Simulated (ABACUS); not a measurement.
## Mg2Ge under changes of volume

One of the cells (21.621 Å³/atom); the others are scaled copies at fixed shape and fractional positions:

```
Ge Mg
1.0
     0.00000    3.18900    3.18900
     3.18900    0.00000    3.18900
     3.18900    3.18900    0.00000
Ge Mg
1 2
Cartesian
  0.0000 0.0000 0.0000
  4.7835 4.7835 4.7835
  1.5945 1.5945 1.5945
```

* Program: ABACUS 3.10.1
* Functional: PBEsol
* Potentials or basis: PseudoDojo NC SR 0.4.1 PBEsol standard
* Cutoff: 1143 eV
* Density cutoff: 4572 eV
* Basis: plane waves
* k mesh: 7 × 7 × 7
* Occupations: fermi-dirac, width 0.05 eV
* Spin: no spin polarisation

| volume (Å³/atom) | energy over the lowest point (meV/atom) | pressure (GPa) | gap on the mesh (eV) |
| --- | --- | --- | --- |
| 20.324 | 11.39 | 3.3 | 0.17 |
| 20.756 | 4.29 | 2.0 | 0.18 |
| 21.188 | 0.60 | 0.8 | 0.20 |
| 21.621 | 0.00 | -0.3 | 0.22 |
| 22.053 | ? | ? | ? |
| 22.486 | 6.84 | -2.2 | 0.25 |
| 22.918 | 13.78 | -3.0 | 0.26 |

What does the run at 22.053 Å³/atom give?

Energy over the lowest point 2.16 meV/atom; pressure -1.3 GPa; gap on the mesh 0.23 eV.

Worked out: A Birch-Murnaghan fit of order 3 (a polynomial in V^(-2/3)) to the other rows has its minimum at 21.49 Å³/atom with B0 = V·E''(V) = 53 GPa and B' = 4.1. It gives 2.16 meV/atom at 22.053 Å³/atom, against the run's 2.16, and -dE/dV = -1.3 GPa, against -1.3. A straight line through the other rows of the gap, of slope 0.789 eV per unit of ln V, gives 0.23 eV, against the run's 0.23.

Energies are extrapolated to zero smearing.

Caveats: an odd mesh through Γ misses points on the zone boundary, where band edges often lie. Spin-orbit coupling on Ge is left out.

Cost: 7 timed runs behind this (PBEsol equation of state; inputs of 3 atoms) took 20 to 27 s of wall time each (median 24 s), on 4 MPI ranks of AMD EPYC 7R43 (Zen 3). Launch command: `OMP_NUM_THREADS=1 mpirun -np 4 abacus > log`. The hosts were shared, so the times are rough.
